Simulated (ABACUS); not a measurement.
# BeSe (F-43m) in ABACUS: reference runs

Reference runs on BeSe: the cell as given.

Program: ABACUS 3.10.1. These are calculated values, not measurements. Logs are shortened: lines on timing, memory, paths and dates and some standing lists are left out, and cuts for length are marked.

### Step 1. Starting point

It takes space group F-43m (No. 216, cubic). Conventional cell: a = 5.070 Å, b = 5.070 Å, c = 5.070 Å, α = 90.00°, β = 90.00°, γ = 90.00°. Around Se (site symmetry -43m) lie 4 Be at 2.20 Å. Be (site symmetry -43m) has 4 Se at 2.20 Å as nearest neighbours.

### Step 2. Single point, PBEsol

The input, INPUT:

```
INPUT_PARAMETERS
suffix              BeSe
calculation         scf
basis_type          pw
pseudo_dir          ./
symmetry            1
dft_functional      pbesol
ecutwfc             89
pseudo_rcut         7
nspin               1
nbands              14
ks_solver           dav
smearing_method     fd
smearing_sigma      0.00367493
scf_thr             1e-08
scf_nmax            100
mixing_type         broyden
mixing_beta         0.7
cal_force           1
cal_stress          1
out_chg             1
out_pot             2
out_elf             1
```

The input, STRU:

```
ATOMIC_SPECIES
Se 78.9710 Se.upf
Be 9.0122 Be.upf

LATTICE_CONSTANT
1.8897261246

LATTICE_VECTORS
0.0000000000 2.5350000000 2.5350000000
2.5350000000 0.0000000000 2.5350000000
2.5350000000 2.5350000000 0.0000000000

ATOMIC_POSITIONS
Direct

Se
0.0
1
0.7500000000 0.7500000000 0.7500000000 1 1 1

Be
0.0
1
0.0000000000 0.0000000000 0.0000000000 1 1 1
```

The input, KPT:

```
K_POINTS
0
Gamma
9 9 9 0 0 0
```

Potentials or basis: PseudoDojo NC SR 0.4.1 PBEsol standard, plane waves.

Started as:

```bash
$ OMP_NUM_THREADS=1 mpirun -np 4 abacus > log
```

running log:

```text
ABACUS v3.10.1

               Atomic-orbital Based Ab-initio Computation at UStc

 ------------------------------------------------------------------------------------

 READING GENERAL INFORMATION
                           global_out_dir = OUT.BeSe/
                           global_in_card = INPUT
                               pseudo_dir = ./
                              orbital_dir =
                                    DSIZE = 4
                                    GSIZE = 1

 READING UNITCELL INFORMATION
                                    ntype = 2
                  lattice constant (Bohr) = 1.88973
              lattice constant (Angstrom) = 1

 READING ATOM TYPE 1
                               atom label = Se
                      L=0, number of zeta = 1
                      L=1, number of zeta = 1
                      L=2, number of zeta = 1
             number of atom for this type = 1

 READING ATOM TYPE 2
                               atom label = Be
                      L=0, number of zeta = 1
                      L=1, number of zeta = 1
                      L=2, number of zeta = 1
             number of atom for this type = 1

                        TOTAL ATOM NUMBER = 2
DIRECT COORDINATES
    atom                   x                   y                   z     mag                  vx                  vy                  vz
taud_Se1            0.7500000000        0.7500000000        0.7500000000  0.0000        0.0000000000        0.0000000000        0.0000000000
taud_Be1            0.0000000000        0.0000000000        0.0000000000  0.0000        0.0000000000        0.0000000000        0.0000000000

                          Volume (Bohr^3) = 219.867
                             Volume (A^3) = 32.5809

 Lattice vectors: (Cartesian coordinate: in unit of a_0)
                   +0              +2.535              +2.535
               +2.535                  +0              +2.535
               +2.535              +2.535                  +0
 Reciprocal vectors: (Cartesian coordinate: in unit of 2 pi/a_0)
            -0.197239           +0.197239           +0.197239
            +0.197239           -0.197239           +0.197239
            +0.197239           +0.197239           -0.197239
 The esolver type has been set to : ksdft_pw

                PAO radial cut off (Bohr) = 7

 Read in pseudopotential file is Se.upf
                     pseudopotential type = NC
          exchange-correlation functional = PBESOL
                 nonlocal core correction = 1
                        valence electrons = 16
                                     lmax = 2
                           number of zeta = 3
                     number of projectors = 6
                           L of projector = 0
[... 5 lines left out ...]
                PAO radial cut off (Bohr) = 7

 Read in pseudopotential file is Be.upf
                     pseudopotential type = NC
          exchange-correlation functional = PBESOL
                 nonlocal core correction = 0
                        valence electrons = 4
                                     lmax = 1
                           number of zeta = 2
                     number of projectors = 4
                           L of projector = 0
                           L of projector = 0
                           L of projector = 1
                           L of projector = 1
     initial pseudo atomic orbital number = 11

 SETUP THE ELECTRONS NUMBER
            electron number of element Se = 16
      total electron number of element Se = 16
            electron number of element Be = 4
      total electron number of element Be = 4
            AUTOSET number of electrons:  = 20
                           occupied bands = 10
                                   NBANDS = 14
                                   NLOCAL = 18

%%%%%%%%%%%%%%%%%%%%%%%%%%%%%%%%%%%%%%%%%%%%%%%%%%%%%%%%%%%%%%%%%%%%%%%%%%%%%%%%%%%%%%%%%%%%%%%%%%%%%%%%%%
 Warning: the number of valence electrons in pseudopotential > 6 for Se: [Ar] 3d10 4s2 4p4
 Warning: the number of valence electrons in pseudopotential > 2 for Be: [He] 2s2
 Pseudopotentials with additional electrons can yield (more) accurate outcomes, but may be less efficient.
 If you're confident that your chosen pseudopotential is appropriate, you can safely ignore this warning.
%%%%%%%%%%%%%%%%%%%%%%%%%%%%%%%%%%%%%%%%%%%%%%%%%%%%%%%%%%%%%%%%%%%%%%%%%%%%%%%%%%%%%%%%%%%%%%%%%%%%%%%%%%

 SETUP THE PLANE WAVE BASIS
 energy cutoff for charge/potential (unit:Ry) = 356
            fft grid for charge/potential = [ 45, 45, 45 ]
                        fft grid division = [ 1, 1, 1 ]
        big fft grid for charge/potential = [ 45, 45, 45 ]
                                     nbxx = 24300
                                     nrxx = 24300

 SETUP PLANE WAVES FOR CHARGE/POTENTIAL
                    number of plane waves = 25101
                         number of sticks = 1135

 PARALLEL PW FOR CHARGE/POTENTIAL
     PROC   COLUMNS(POT)             PW
        1            284           6276
        2            284           6276
        3            284           6276
[... 80 lines left out ...]
       3  0.22222222  0.22222222  0.22222222  0.0110       2
       4  0.33333333  0.33333333  0.33333333  0.0110       3
       5  0.44444444  0.44444444  0.44444444  0.0110       4
       6  0.11111111  0.11111111  0.00000000  0.0082      10
[... 22 lines left out ...]
      29  0.44444444  0.33333333  0.11111111  0.0329     112
      30 -0.44444444  0.44444444  0.22222222  0.0658     113
[... 5 further k points ...]

                               nkstot now = 35
[... K-POINTS DIRECT COORDINATES: 35 rows ...]

           k-point number in this process = 35
       minimum distributed K point number = 35
[... stars of the k points ...]

[... K-POINTS CARTESIAN COORDINATES: 35 rows ...]

[... K-POINTS DIRECT COORDINATES: 35 rows ...]

 SETUP PLANE WAVES FOR WAVE FUNCTIONS
     energy cutoff for wavefunc (unit:Ry) = 89
              fft grid for wave functions = [ 45, 45, 45 ]
                    number of plane waves = 4279
                         number of sticks = 349

 PARALLEL PW FOR WAVE FUNCTIONS
     PROC   COLUMNS(POT)             PW
        1             87           1069
        2             88           1071
        3             87           1071
        4             87           1068
 --------------- sum -------------------
        4            349           4279

 SETUP NONLOCAL PSEUDOPOTENTIALS IN PLANE WAVE BASIS
 Se non-local projectors:
 projector 1 L=0
 projector 2 L=0
 projector 3 L=1
 projector 4 L=1
 projector 5 L=2
 projector 6 L=2
 Be non-local projectors:
 projector 1 L=0
 projector 2 L=0
 projector 3 L=1
 projector 4 L=1
      TOTAL NUMBER OF NONLOCAL PROJECTORS = 26

 Init Non-Local PseudoPotential table :
 Init Non-Local-Pseudopotential done.

                                     npwx = 789

 Make real space PAO into reciprocal space.
       max mesh points in Pseudopotential = 701
     dq(describe PAO in reciprocal space) = 0.01
                                    max q = 1136

 number of pseudo atomic orbitals for Se is 3
WARNING: norm of atomic wavefunction # 2 of atomic type Se is 0.999994, renormalized
WARNING: norm of atomic wavefunction # 3 of atomic type Se is 0.999458, renormalized

 number of pseudo atomic orbitals for Be is 2
WARNING: norm of atomic wavefunction # 2 of atomic type Be is 0.998097, renormalized

 -------------------------------------------
 SELF-CONSISTENT
 -------------------------------------------
                                 init_chg = atomic

 PW ALGORITHM --------------- ION=   1  ELEC=   1--------------------------------
 Notice: Threshold on eigenvalues was too large.
 hsover_error=0.2 > DRHO=0.0335433
 Origin diag ethr = 0.01
 New diag ethr = 0.000167716

 Density error is 0.0338470665442
                          Error Threshold = 0.000167716415194
----------------------------------------------------------
     Energy           Rydberg                 eV
----------------------------------------------------------
 E_KohnSham     -270.1016916102      -3674.9220453370
 E_Harris       -269.2945882227      -3663.9408403927
 E_Fermi        0.6611840307         8.9958702448
----------------------------------------------------------
[... 51 lines left out ...]
 Density error is 3.34806745617e-09
                          Error Threshold = 1.80560553273e-10
----------------------------------------------------------
     Energy           Rydberg                 eV
----------------------------------------------------------
 E_KohnSham     -270.1025845073      -3674.9341938263
 E_KS(sigma->0) -270.1025845073      -3674.9341938262
 E_Harris       -270.1028318170      -3674.9375586469
 E_band         -40.3266630560       -548.6723988871
 E_one_elec     -152.7222653077      -2077.8930196527
 E_Hartree      76.2648279618        1037.6362172702
 E_xc           -52.7681236002       -717.9471537303
 E_Ewald        -140.8770235613      -1916.7302377134
 E_entropy(-TS) -0.0000000000        -0.0000000000
 E_descf        0.0000000000         0.0000000000
 E_exx          0.0000000000         0.0000000000
 E_Fermi        0.6960375224         9.4700763260
----------------------------------------------------------

 charge density convergence is achieved
 final etot is -3674.9341938 eV
 EFERMI = 9.470076326 eV
The vacuum level is 10.346777722 eV

 STATE ENERGY(eV) AND OCCUPATIONS    NSPIN == 1
 1/35 kpoint (Cartesian) = 0.0000 0.0000 0.0000 (782 pws)
       1       -90.6458     0.00274348
       2       -38.8183     0.00274348
       3       -38.8183     0.00274348
       4       -38.8183     0.00274348
       5       -38.8100     0.00274348
       6       -38.8100     0.00274348
       7       -6.07243     0.00274348
       8        8.04628     0.00274348
       9        8.04628     0.00274348
      10        8.04628     0.00274348
      11        12.5925    2.07624e-30
      12        13.0412    2.62824e-34
      13        13.0412    2.62824e-34
      14        13.0412    2.62824e-34
[... 66 lines left out ...]
       1       -90.6458      0.0164609
       2       -38.8183      0.0164609
       3       -38.8180      0.0164609
       4       -38.8180      0.0164609
       5       -38.8101      0.0164609
       6       -38.8099      0.0164609
       7       -5.89891      0.0164609
       8        7.09063      0.0164609
       9        7.50147      0.0164609
      10        7.50147      0.0164609
      11        12.5437    3.30737e-29
      12        13.8184    2.80066e-40
      13        13.8737    9.27773e-41
      14        13.8737    9.27773e-41

[... levels at 29 further k points ...]

------------------------------------------------------------------------------------------
 TOTAL-FORCE (eV/Angstrom)
------------------------------------------------------------------------------------------
                       Se1         0.0000000000         0.0000000000         0.0000000000
                       Be1         0.0000000000         0.0000000000         0.0000000000
------------------------------------------------------------------------------------------

----------------------------------------------------------------
 TOTAL-STRESS (KBAR)
----------------------------------------------------------------
        30.0105251714         0.0000000000         0.0000000000
         0.0000000000        30.0105251714        -0.0000000000
         0.0000000000        -0.0000000000        30.0105251714
----------------------------------------------------------------
 TOTAL-PRESSURE: 30.010525 KBAR

 --------------------------------------------
 !FINAL_ETOT_IS -3674.9341938262523399 eV
 --------------------------------------------
```

Run time: 16 s. Hardware: 4 MPI ranks of AMD EPYC 7R43 (Zen 3), shared host; peak memory 0.24 GiB.

Results:

```yaml
Free_energy: -3674.9342 eV
Pressure: 3.0 GPa
Band_gap_on_the_k_mesh: 2.48 eV, indirect (least direct gap 4.55 eV)
```

Caveat: an odd mesh through Γ misses points on the zone boundary, where band edges often lie.
